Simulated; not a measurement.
Set up this calculation, as the native input.

| Quantity | Value |
| --- | --- |
| Task | relaxation of cell and atoms |
| Functional | PBE |
| Potentials or basis | built-in PAW |
| Cutoff | 420 eV (not typed: the program's choice for these potentials) |
| k mesh | 9 × 9 × 9 |
| Occupations | fermi-dirac, width 0.05 eV |
| Spin | no spin polarisation |
| Target pressure | 30 GPa |
| Target pressure (GPa) | 30 |

Crystal: SrO.

```
CELL_PARAMETERS angstrom
0.00000 2.56630 2.56630
2.56630 0.00000 2.56630
2.56630 2.56630 0.00000
ATOMIC_POSITIONS crystal
Sr 0.50000 0.50000 0.50000
O 0.00000 0.00000 0.00000
```

The input as run:

input.yaml

```yaml
crystal:
  lattice:
    - [0.0, 2.5663, 2.5663]
    - [2.5663, 0.0, 2.5663]
    - [2.5663, 2.5663, 0.0]
  atoms:
    - { symbol: Sr, position: [0.5, 0.5, 0.5] }
    - { symbol: O, position: [0.0, 0.0, 0.0] }
hamiltonian:
  xc: pbe
  pseudopotentials: { kind: paw }
kpoints:
  mp_grid: { grid: [9, 9, 9] }
scf:
  occupations: { method: fermi_dirac, width: 0.05 }
output:
  forces: true
  stress: true
  eigenvalues: true
relax:
  f_tol: 0.01
  max_steps: 40
  cell: { stress_tol: 0.05, p_target: 30.0 }
```

Potentials or basis: built-in PAW.

Run with:

```bash
$ dft run input.yaml --threads 2 --pin off --max-ram 5632MiB --backend cpu --events-out ev --progress --plain --runs-dir out
```

It gave:

```
Relaxed volume                                         : 14.10 Å³/atom
Relaxed cell                                           : a = 3.416 Å, b = 3.416 Å, c = 3.416 Å, α = 60.00°, β = 60.00°, γ = 60.00°
Space group after relaxing (to 0.05 Å)                 : Fm-3m (No. 225)
Energy change on relaxing (the enthalpy is what falls) : +256.6 meV/atom
Ionic steps                                            : 8
Pressure after relaxing                                : 30.0 GPa
Band gap on the k mesh                                 : 3.10 eV, direct
```

Caveat: the volume moved by over 15 %; odd divisions of the mesh miss points on the zone boundary, where band edges often lie, so the gap on the mesh can be too wide; the plane-wave basis is chosen anew once the cell has moved, so the energies of steps on either side of that aren't comparable; the pressure holds a Pulay correction of +0.4 GPa for the finite cutoff.

It took 6.3 s on 2 threads of Intel(R) Xeon(R) Platinum 8259CL CPU @ 2.50GHz (Skylake/Cascade Lake), on a shared host, peak memory 0.35 GiB.
